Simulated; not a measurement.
Theory: DFT PBE, scalar-relativistic, plane waves, PAW. All cells share a 420 eV cutoff and Γ-centred k meshes spaced at most about 0.3 Å⁻¹ (about 0.25 or finer for metals, 2π included). No spin polarisation.

Temperature and zero-point effects are left out.

Question: Order these relaxed structures of SrPd₂ by energy, lowest first, with the energy over the lowest of them.
A.

```
CELL_PARAMETERS angstrom
-1.82812 1.82812 4.98899
1.82812 -1.82812 4.98899
1.82812 1.82812 -4.98899
ATOMIC_POSITIONS crystal
Sr 0.00000 0.00000 0.00000
Pd 0.30312 0.30312 0.00000
Pd 0.69688 0.69688 0.00000
```

B.

```
CELL_PARAMETERS angstrom
4.45808 0.00000 0.00000
-2.22904 3.86081 0.00000
0.00000 0.00000 4.22235
ATOMIC_POSITIONS crystal
Sr 0.00000 0.00000 0.50000
Pd 0.33333 0.66667 0.00000
Pd 0.66667 0.33333 0.00000
```

C.

```
CELL_PARAMETERS angstrom
0.00000 3.96541 3.96541
3.96541 0.00000 3.96541
3.96541 3.96541 0.00000
ATOMIC_POSITIONS crystal
Sr 0.25000 0.25000 0.25000
Sr 0.00000 0.00000 0.00000
Pd 0.62500 0.12500 0.62500
Pd 0.62500 0.62500 0.12500
Pd 0.12500 0.62500 0.62500
Pd 0.62500 0.62500 0.62500
```

Answer: C (0 meV/atom), B (144 meV/atom), A (305 meV/atom). Forms: C cubic Laves (C15) type, Fd-3m; B AlB2 type, P6/mmm; A MoSi2 (C11b) type, I4/mmm. Counting all near atoms (those within 1.25 times the shortest distance at each site; a plus sign parts nearer from farther groups): C has Sr 16, Pd 6+6; B has Sr 12, Pd 3; A has Sr 10+4, Pd 9. Origin: A and B, invented; C, reached from a cell as deposited in COD, among other starts.

Cells relaxed within their symmetry can be saddle points. Some structure types and database cells were kept out of the candidates from the start, so a known form may be missing.
